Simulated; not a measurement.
Input and command of a calculation (plane waves; scalar-relativistic PAW potentials unless the input names others):

```yaml
crystal:
  lattice:
    - [4.3497384303, 0.0, 0.0]
    - [-2.1748692152, 3.6916443009, 0.0]
    - [0.0, 0.0, 41.0301607706]
  atoms:
    - { symbol: Te, position: [-0.0052401055, -0.010480211, 0.4067269956] }
    - { symbol: Bi, position: [0.3303143839, 0.6606287678, 0.4497221792] }
    - { symbol: Te, position: [0.6666666667, 0.3333333333, 0.5] }
    - { symbol: Bi, position: [0.0030189494, 0.0060378989, 0.5502778208] }
    - { symbol: Te, position: [0.3385734388, 0.6771468777, 0.5932730044] }
  periodic: [true, true, false]
basis:
  ecutwfc: 420
kpoints:
  mp_grid: { grid: [6, 6, 1] }
hamiltonian:
  xc: pbe
  dispersion: d3bj
scf:
  occupations: { method: gaussian, width: 0.02 }
  max_iter: 5
output:
  forces: true
  eigenvalues: true
  stress: true
```

```bash
dft run input.yaml --threads 4 --pin off --max-ram 10240MiB --backend cpu --events-out ev --progress --plain --runs-dir out
```

Abridged log:
```
Basis set: ecut = 420 eV, 12843 PW (Γ), exchange–correlation on 60×60×576 points (8 copies of the dense FFT grid, shifted against one another)
Bands: 47, of which v1, the nominal top of the filled ones, is band 39 counted from 1 (38 counted from 0)
Symmetry: 4 space group operations
k-points: 13 of 36
SCF iter   1: F=—  HF=-45735.879545 eV  |F-HF|=—  |Δ(HF+E_count)|=         —  Δρ=1.12e-3  dr2=1.17e-1  ethr=1.77e-3  ⟨swp⟩=18.8  Hψ=4014  notcnv=0  defer=1
SCF iter   2: F=—  HF=-45735.913714 eV  |F-HF|=—  |Δ(HF+E_count)|=   3.42e-2  Δρ=2.21e-3  dr2=4.41e-1  ethr=1.50e-4  ⟨swp⟩=5.2  Hψ=1475  notcnv=0  defer=19
SCF iter   3: F=—  HF=-45735.871482 eV  |F-HF|=—  |Δ(HF+E_count)|=   4.22e-2  Δρ=2.36e-4  dr2=4.08e-4  ethr=1.50e-4  ⟨swp⟩=13.0  Hψ=4925  notcnv=0
SCF iter   4: F=—  HF=-45735.872137 eV  |F-HF|=—  |Δ(HF+E_count)|=   6.55e-4  Δρ=9.65e-5  dr2=7.43e-5  ethr=5.23e-7  ⟨swp⟩=11.4  Hψ=3484  notcnv=0
SCF iter   5: F=—  HF=-45735.872255 eV  |F-HF|=—  |Δ(HF+E_count)|=   1.18e-4  Δρ=3.88e-5  dr2=1.08e-5  ethr=9.52e-8  ⟨swp⟩=9.8  Hψ=2448  notcnv=0
```

**Question.** Find the fault.

**Answer.** The fault is too few SCF iterations (scf.max_iter: not typed → 5, the first being the value of the sound run). Setting it back cures it. The log, from which this was withheld above, says: «Error: did not converge after 5 iterations: dr2 = 1.08e-5 (threshold 1.00e-7), under the density mixer `msr1`, which `scf.mixing.algorithm: auto` chose by the deck's other keys (type `scf.mixing.algorithm: msr1` to keep it); raise `scf.max_iter`, which need not help a stalled SCF, or adjust the mixing (`scf.mixing`) or, under a smearing, its width (`scf.occupations.width` …» The run stopped without converging. A reference run on usual settings, whose relaxation ended at this geometry, converged, and the end of its own relaxation has largest force 0.003 eV/Å, gap on the mesh 1.19 eV.

The run took 17 s on 4 threads of Arm Neoverse V1, with other jobs on the host, peak memory 1.2 GiB.